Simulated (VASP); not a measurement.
Crystal: Ti3AlC2.

```
Ti Al C
1.0
     3.07200    0.00000    0.00000
    -1.53600    2.66043    0.00000
     0.00000    0.00000   18.73000
Ti Al C
6 2 4
Direct
  0.00000 0.00000 0.00000
  0.00000 0.00000 0.50000
  0.33333 0.66667 0.12900
  0.66667 0.33333 0.62900
  0.33333 0.66667 0.37100
  0.66667 0.33333 0.87100
  0.00000 0.00000 0.25000
  0.00000 0.00000 0.75000
  0.33333 0.66667 0.57010
  0.66667 0.33333 0.07010
  0.33333 0.66667 0.92990
  0.66667 0.33333 0.42990
```

* Program: VASP 6.6.1
* Task: relaxation of cell and atoms
* Functional: PBEsol
* Potentials or basis: VASP PAW PBE potentials, release 64 (Ti_sv, Al, C)
* Cutoff: 600 eV
* k mesh: 15 × 15 × 2
* Occupations: gaussian, width 0.1 eV
* Spin: no spin polarisation

At the start: pressure -6.1 GPa; volume 12.76 Å³/atom.

Problem. How do energy, volume and symmetry change on relaxing?

Solution. Over 11 steps the energy falls by 11.9 meV/atom and the volume is 12.43 Å³/atom (-2.6 %); space group P6_3/mmc (No. 194, to 0.05 Å).

The path:
| step | energy change (eV) | largest force (eV/Å) | pressure (GPa) | volume (Å³) |
| --- | --- | --- | --- | --- |
| 1 | 0.0000 | 0.7789 | -6.13 | 153.08 |
| 2 | 0.0711 | 0.6671 | 9.87 | 142.52 |
| 3 | -0.1276 | 0.1893 | 0.41 | 148.24 |
| 4 | -0.1277 | 0.1763 | 0.56 | 148.15 |
| 5 | -0.1375 | 0.0897 | 0.24 | 148.63 |
| 6 | -0.1390 | 0.0501 | 0.06 | 148.90 |
| 7 | -0.1421 | 0.0310 | -0.09 | 149.14 |
| 8 | -0.1426 | 0.0262 | -0.19 | 149.27 |
| 9 | -0.1424 | 0.0268 | 0.31 | 148.95 |
| 10 | -0.1427 | 0.0044 | 0.02 | 149.14 |
| 11 | -0.1427 | 0.0018 | 0.01 | 149.16 |

Final structure:
```yaml
crystal:
  lattice:
    - [3.05126, 0.00000, 0.00000]
    - [-1.52563, 2.64246, 0.00000]
    - [0.00000, 0.00000, 18.49963]
  atoms:
    - { symbol: Ti, position: [0.00000, 0.00000, 0.00000] }
    - { symbol: Ti, position: [0.00000, 0.00000, 0.50000] }
    - { symbol: Ti, position: [0.33333, 0.66667, 0.12693] }
    - { symbol: Ti, position: [0.66667, 0.33333, 0.62693] }
    - { symbol: Ti, position: [0.33333, 0.66667, 0.37307] }
    - { symbol: Ti, position: [0.66667, 0.33333, 0.87307] }
    - { symbol: Al, position: [0.00000, 0.00000, 0.25000] }
    - { symbol: Al, position: [0.00000, 0.00000, 0.75000] }
    - { symbol: C, position: [0.33333, 0.66667, 0.56921] }
    - { symbol: C, position: [0.66667, 0.33333, 0.06921] }
    - { symbol: C, position: [0.33333, 0.66667, 0.93079] }
    - { symbol: C, position: [0.66667, 0.33333, 0.43079] }
```

Caveat: the PAW data sets were made with another functional, which shifts forces and pressure a little.

Cost: the PBEsol cell relaxation behind this (12 atoms in its input) took 64 min (wall time) on one MPI rank of Intel Xeon 6975P-C (Granite Rapids). Command: `mpirun -np 1 vasp_std > vasp.out`. The host was shared, so the time is rough.
